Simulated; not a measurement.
Crystal: Nb2AlC.

```xyz
8
Lattice="3.1226 0.0000 0.0000 -1.5613 2.7042 0.0000 0.0000 0.0000 13.9381" Properties=species:S:1:pos:R:3 pbc="T T T"
Nb    0.0000    1.8028    5.7181
Nb    1.5613    0.9014   12.6871
Nb    1.5613    0.9014    8.2200
Nb    0.0000    1.8028    1.2509
Al    1.5613    0.9014    3.4845
Al    0.0000    1.8028   10.4535
C     0.0000    0.0000    6.9690
C     0.0000    0.0000    0.0000
```

The cell is a database's computed one.

| Item | Value |
| --- | --- |
| Program | unnamed code |
| Task | single point |
| Functional | PBEsol |
| Potentials or basis | built-in PAW |
| Cutoff | 420 eV (not typed: the program's choice for these potentials) |
| k mesh | 10 × 10 × 2 |
| Occupations | fermi-dirac, width 0.05 eV |
| Spin | no spin polarisation |

On this cell: pressure -6.1 GPa; largest force 0.732 eV/Å; band gap on the k mesh none (metal or under the smearing width).

The same run follows on a disturbed copy (atoms moved at random, drawn with an rms of 0.05 Å):

```
Nb Al C
1.0
     3.12257    0.00000    0.00000
    -1.56128    2.70422    0.00000
     0.00000    0.00000   13.93807
Nb Al C
4 2 2
Cartesian
  -0.0571 1.7834 5.7375
  1.5295 0.9084 12.7283
  1.5736 0.8919 8.2268
  0.0234 1.7779 1.2396
  1.5641 0.8703 3.4804
  0.0319 1.8194 10.4697
  0.0228 0.0399 6.9760
  -0.0045 -0.0039 -0.0182
```

Q: What changes?

A: The energy (extrapolated to zero smearing) moves by +5.6 meV/atom; pressure -4.9 GPa; largest force 1.097 eV/Å; band gap on the k mesh none (metal or under the smearing width).

Forces on the atoms (eV/Å):
```
Nb   0.715  0.443  0.363
Nb   0.358 -0.115 -0.194
Nb   0.045  0.401 -0.559
Nb  -0.308  0.181 -0.375
Al  -0.032  0.048  0.065
Al  -0.096 -0.030  0.037
C   -0.671 -0.857  0.138
C   -0.010 -0.070  0.525
```

Stress tensor (GPa, compression positive):
```
-5.23 -0.08 -1.07
-0.08 -4.73  0.21
-1.07  0.21 -4.64
```

Caveats: the PAW data sets come from PBE, with cores solved anew for the run's functional, which leaves a small shift of forces and pressure.

Cost: of two timed runs behind this (PBEsol single point; inputs of 8 atoms), the shorter took 5.4 s of wall time and the longer 18 s, on 4 threads of Intel Xeon at 2.5 GHz (Skylake/Cascade Lake). Launch command: `dft run input.yaml --threads 4 --pin off --max-ram 11264MiB --backend cpu --events-out ev --progress --plain --runs-dir out`. The hosts were shared, so the times are rough. The program was a development build.
